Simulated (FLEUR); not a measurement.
**Te2Pd (Merenskyite) in FLEUR: convergence with k mesh**

Input of the first run (k mesh 3 × 3 × 2); the others differ in this setting and in those tied to it:

The input inp.xml:

```xml
<?xml version="1.0" encoding="UTF-8" standalone="no"?>
<fleurInput fleurInputVersion="0.39">
   <comment>
      Te2Pd                                                                                               
   </comment>
   <calculationSetup>
      <cutoffs Kmax="4.5" Gmax="13.9" GmaxXC="13.9" numbands="0"/>
      <scfLoop itmax="60" minDistance="0.00001" maxIterBroyd="15" imix="Anderson" alpha="0.05" precondParam="0.0" spinf="2.0" sdNocoIR="T"/>
      <coreElectrons ctail="T" frcor="F" kcrel="0" coretail_lmax="0"/>
      <xcFunctional name="pbe" relativisticCorrections="F"/>
      <magnetism jspins="1"/>
      <soc l_soc="F" theta="0.0" phi="0.0" spav="F"/>
      <expertModes spex="0" secvar="F"/>
      <geometryOptimization l_f="T" forcealpha="1.0" forcemix="BFGS" epsdisp="0.0005" epsforce="0.0002"/>
      <ldaU l_linMix="F" mixParam="0.05" spinf="1.0"/>
   </calculationSetup>
   <cell>
      <bzIntegration valenceElectrons="62.0" mode="hist" fermiSmearingEnergy="0.00183747">
         <kPointListSelection listName="default-1"/>
         <!-- k-points included here -->
         <xi:include xmlns:xi="http://www.w3.org/2001/XInclude" href="kpts.xml"> </xi:include>
      </bzIntegration>
      <!-- symmetry operations included here -->
      <xi:include xmlns:xi="http://www.w3.org/2001/XInclude" href="sym.xml"> </xi:include>
      <bulkLattice scale="1.0">
         <bravaisMatrix>
            <row-1>    7.6278795019479002     0.0000000000000000     0.0000000000000000</row-1>
            <row-2>   -3.8139397509739501     6.6059374257390404     0.0000000000000000</row-2>
            <row-3>    0.0000000000000000     0.0000000000000000     9.6871140599245198</row-3>
         </bravaisMatrix>
      </bulkLattice>
   </cell>
   <atomSpecies>
      <species name="Tellurium (Te)" element="Te" atomicNumber="52">
         <mtSphere radius="2.18" gridPoints="731" logIncrement="0.018"/>
         <atomicCutoffs lmax="9" lnonsphr="9"/>
         <electronConfig flipSpins="F">
            <coreConfig>(1s1/2) (2s1/2) (2p1/2) (2p3/2) (3s1/2) (3p1/2) (3p3/2) (4s1/2) (3d3/2) (3d5/2)</coreConfig>
            <valenceConfig>(4p1/2) (4p3/2) (5s1/2) (4d3/2) (4d5/2) (5p1/2) (5p3/2)</valenceConfig>
            <stateOccupation state="(5p1/2)" spinUp="0.666667" spinDown="0.666667"/>
            <stateOccupation state="(5p3/2)" spinUp="1.333333" spinDown="1.333333"/>
         </electronConfig>
         <energyParameters s="5" p="5" d="5" f="4"/>
         <lo type="SCLO" l="1" n="4" eDeriv="0"/>
         <lo type="SCLO" l="1" n="4" eDeriv="1"/>
         <lo type="SCLO" l="2" n="4" eDeriv="0"/>
         <lo type="SCLO" l="2" n="4" eDeriv="1"/>
         <lo type="SCLO" l="0" n="5" eDeriv="2"/>
         <lo type="SCLO" l="3" n="4" eDeriv="2"/>
      </species>
      <species name="Palladium (Pd)" element="Pd" atomicNumber="46">
         <mtSphere radius="2.43" gridPoints="811" logIncrement="0.016"/>
         <atomicCutoffs lmax="10" lnonsphr="10"/>
         <electronConfig flipSpins="F">
            <coreConfig>(1s1/2) (2s1/2) (2p1/2) (2p3/2) (3s1/2) (3p1/2) (3p3/2) (3d3/2) (3d5/2)</coreConfig>
            <valenceConfig>(4s1/2) (4p1/2) (4p3/2) (5s1/2) (4d3/2) (4d5/2)</valenceConfig>
            <stateOccupation state="(5s1/2)" spinUp="0.500000" spinDown="0.500000"/>
            <stateOccupation state="(4d3/2)" spinUp="1.800000" spinDown="1.800000"/>
            <stateOccupation state="(4d5/2)" spinUp="2.700000" spinDown="2.700000"/>
         </electronConfig>
         <energyParameters s="5" p="5" d="4" f="4"/>
         <lo type="SCLO" l="0" n="4" eDeriv="0"/>
         <lo type="SCLO" l="1" n="4" eDeriv="0"/>
         <lo type="SCLO" l="1" n="4" eDeriv="1"/>
         <lo type="SCLO" l="2" n="4" eDeriv="2"/>
         <lo type="SCLO" l="3" n="4" eDeriv="2"/>
      </species>
   </atomSpecies>
   <atomGroups>
      <atomGroup species="Tellurium (Te)">
         <relPos label="                   1">-1.000/3.000 1.000/3.000 -1.000/4.000</relPos>
         <relPos label="                   2">1.000/3.000 -1.000/3.000 1.000/4.000</relPos>
         <force calculate="T" relaxXYZ="TTT"/>
      </atomGroup>
      <atomGroup species="Palladium (Pd)">
         <relPos label="                   3">.0000000000 .0000000000 .0000000000</relPos>
         <force calculate="T" relaxXYZ="TTT"/>
      </atomGroup>
   </atomGroups>
   <output dos="F" band="F" slice="F">
      <checks vchk="F" cdinf="F"/>
      <bandDOS minEnergy="-.5*Htr" maxEnergy="0.5*Htr" sigma="0.015" storeEVData="T"/>
      <vacuumDOS vacdos="F" integ="F" star="F" nstars="0" locx1="0.0" locy1="0.0" locx2="0.0" locy2="0.0" nstm="0" tworkf="0.0"/>
      <unfoldingBand unfoldBand="F" supercellX="1" supercellY="1" supercellZ="1"/>
      <plotting iplot="0" polar="F">
         <plot TwoD="T" vec1="  1.0  0.0  0.0" vec2="  0.0  1.0  0.0" vec3="  0.0  0.0  1.0" zero="  0.0  0.0  0.0" file="plot"/>
      </plotting>
      <chargeDensitySlicing numkpt="0" minEigenval="0.0" maxEigenval="0.0" nnne="0" pallst="F"/>
      <specialOutput eonly="F"/>
      <moessbauerParams electricFieldGradient="T" isomerShift="T" coreHyperfine="T" valenceHyperfine="T"/>
      <magneticCircularDichroism mcd="F" energyLo="-10.0" energyUp="0.0"/>
   </output>
  <!-- We include the file relax.xml here to enable relaxations (see documentation) -->
  <xi:include xmlns:xi="http://www.w3.org/2001/XInclude" href="relax.xml"> <xi:fallback/> </xi:include>
</fleurInput>
```

The input crystal.txt:

```
Te2Pd
&input cartesian=F /
4.0365000000  0.0000000000  0.0000000000
-2.0182500000  3.4957115424  0.0000000000
0.0000000000  0.0000000000  5.1262000000
1.8897261246
1.0 1.0 1.0

3
52 0.6666666667  0.3333333333  0.7500000000
52 0.3333333333  0.6666666667  0.2500000000
46 0.0000000000  0.0000000000  0.0000000000

&kpt div1=3 div2=3 div3=2 gamma=T /
```

Potentials or basis: all-electron, FLAPW.

Launch:

```bash
$ inpgen -f crystal.txt -profile fastHighL
$ # inp.xml edited to the form shown
$ fleur_MPI
```

Hardware: 1 thread of AMD EPYC (Zen 3) (shared host).

```tsv
k mesh	energy less the tightest run, at zero smearing (meV/atom)	largest force (eV/Å)	SCF cycles	CPU time (s)	peak memory (GiB)
2 × 2 × 1	not converged	-	-	-	-
3 × 3 × 2	52.40	0.862	20	130	0.09
4 × 4 × 3	-16.13	0.686	20	180	0.09
6 × 6 × 4	1.37	0.953	20	380	0.09
7 × 7 × 4	-4.39	0.929	19	420	0.09
8 × 8 × 5	0.00	0.943	20	630	0.1
10 × 10 × 6	timed out after 1100 s	-	-	-	-
12 × 12 × 8	timed out after 1100 s	-	-	-	-
```

Not settled before the last step: the energy (to 1 meV/atom), the largest force (to 0.005 eV/Å). Meshes of other sizes hit other points, so gaps and Fermi surfaces needn't settle smoothly. The tightest run that finished is the yardstick and may itself not be fully converged.

Caveat, for the tightest run too: the cell's inner coordinates are idealised or old, which leaves forces on the atoms. The run has no spin-orbit coupling, so splittings on Te are missing.
